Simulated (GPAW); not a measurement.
Crystal: AlCo3.

```
Co Al
1.0
     3.57495    0.00000    0.00000
     0.00000    3.57495    0.00000
     0.00000    0.00000    3.57495
Co Al
3 1
Direct
  0.00000 0.50000 0.50000
  0.50000 0.00000 0.50000
  0.50000 0.50000 0.00000
  0.00000 0.00000 0.00000
```

The cell comes from a database or a generator and needn't be the stable form of this composition.

Base run:

* Program: GPAW 26.7.0
* Functional: PBEsol
* Potentials or basis: PAW data sets generated in the run's folder for this functional
* Cutoff: 600 eV
* Basis: pw
* k mesh: 8 × 8 × 8
* Occupations: fermi-dirac, width 0.05 eV
* Spin: collinear spin, ferromagnetic start
* Starting moments: [2.0, 2.0, 2.0, 0.0] μB
* Hubbard terms: Co d U = 4 eV

Its results: pressure 6.8 GPa; net moment 4.88 μB per cell; site moments Co +1.75; Al -0.08 μB.

Question: After a change of settings the same cell gave: pressure 32.3 GPa; net moment 5.92 μB per cell; site moments Co +1.94; Al -0.05 μB. Which change was it?
A. hubbard terms from Co d U = 4 eV to Co d U = 2 eV
B. hubbard terms from Co d U = 4 eV to Co d U = 8 eV
C. hubbard terms from Co d U = 4 eV to none

Answer: B.

Caveats: the U is typed as a test and isn't derived for this compound; the pressure on the cell as given is tens of GPa (some runs).

Wall time of the runs with 4 atoms in the input: PBEsol band structure, 3.9 min; PBEsol+U band structure (6 runs), 4.2 to 5.4 min each. They ran on one thread of Arm Neoverse V2. The times give a sense of scale, and aren't a controlled comparison. The hosts were shared, so the times are rough.
